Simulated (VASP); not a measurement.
Crystal: Ga2HgTe4.

```
Hg Te Ga
1.0
    -3.10161    3.10161    5.95896
     3.10161   -3.10161    5.95896
     3.10161    3.10161   -5.95896
Hg Te Ga
1 4 2
Direct
  0.00000 0.00000 0.00000
  0.11645 0.58746 0.97952
  0.41254 0.39206 0.52898
  0.86308 0.88355 0.47102
  0.60794 0.13692 0.02048
  0.25000 0.75000 0.50000
  0.50000 0.50000 0.00000
```

The cell comes from a database or a generator and needn't be the stable form of this composition.

```yaml
Program: VASP 6.6.1
Task: single point
Functional: PBE
Potentials_or_basis: VASP PAW PBE potentials, release 64 (Hg, Te, Ga_d)
Cutoff: 520 eV
k_mesh: 6 × 6 × 6
Occupations: fermi-dirac, width 0.05 eV
Spin: no spin polarisation
```

On this cell: pressure 1.4 GPa; largest force 0.213 eV/Å; band gap on the k mesh 0.74 eV, direct.

The same run follows on a disturbed copy (atoms moved at random, drawn with an rms of 0.05 Å):

```
CELL_PARAMETERS angstrom
-3.10161 3.10161 5.95896
3.10161 -3.10161 5.95896
3.10161 3.10161 -5.95896
ATOMIC_POSITIONS crystal
Hg 0.99452 0.99811 0.98992
Te 0.11705 0.58504 0.97688
Te 0.40861 0.39100 0.52352
Te 0.87091 0.89002 0.48295
Te 0.60894 0.13499 0.02521
Ga 0.25191 0.73862 0.48897
Ga 0.50284 0.50858 0.00908
```

What does the disturbed cell give?

The energy moves by +6.1 meV/atom; pressure 1.4 GPa; largest force 0.555 eV/Å; band gap on the k mesh 0.68 eV, direct.

Forces in eV/Å, atoms in the order of the input:
```
Hg   0.170  0.149 -0.245
Te  -0.066 -0.345 -0.067
Te  -0.176  0.474 -0.162
Te  -0.228 -0.315  0.310
Te   0.031 -0.088  0.071
Ga   0.550 -0.028  0.066
Ga  -0.281  0.152  0.027
```

Stress tensor (GPa, compression positive):
```
 1.27  0.02 -0.26
 0.02  1.54 -0.23
-0.26 -0.23  1.31
```

Caveats: spin-orbit coupling is left out, which moves the levels of the heavy elements.

A k mesh can miss the band edges.

Cost: of two timed runs behind this (PBE single point; inputs of 7 atoms), the shorter needed 13 min of wall time and the longer 27 min, on one MPI rank of Intel Xeon Platinum 8259CL (Skylake/Cascade Lake). Launch command: `mpirun -np 1 vasp_std > vasp.out`. The hosts were shared, so the times are rough.
